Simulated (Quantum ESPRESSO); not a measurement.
# La: equation of state with LDA

Crystal: La.

```
CELL_PARAMETERS angstrom
-2.12383 2.12383 2.12383
2.12383 -2.12383 2.12383
2.12383 2.12383 -2.12383
ATOMIC_POSITIONS crystal
La 0.00000 0.00000 0.00000
```

This isn't the form of La at room conditions, which is double hcp.

```yaml
Program: Quantum ESPRESSO 7.5
Task: equation of state
Functional: LDA
Potentials_or_basis: GBRV 1.5 LDA
Cutoff: 612 eV
Density_cutoff: 4898 eV
k_mesh: 9 × 9 × 9
Occupations: fermi-dirac, width 0.05 eV
Spin: no spin polarisation
Form_of_the_LDA_correlation: PZ81
Mixing_beta: 0.5
Most_SCF_iterations: 120
SCF_threshold: 2e-10 Ry
```

```yaml
Equilibrium_volume: "33.11 Å³/atom (rough: see the caveat)"
Bulk_modulus: 32 GPa (rough)
```

Energy against volume, from the lowest point:
| volume (Å³/atom) | energy (meV/atom) |
| --- | --- |
| 36.020 | 0.00 |
| 36.787 | 12.49 |
| 37.553 | 27.16 |
| 38.320 | 43.94 |
| 39.086 | 62.50 |
| 39.852 | 82.86 |
| 40.619 | 104.64 |

All runs of the series together: 74 s on 2 threads of Arm Neoverse V2 (shared host).

Caveat: the minimum lies near or beyond the end of the volumes run. Spin-orbit coupling is left out, which matters for the levels of La.
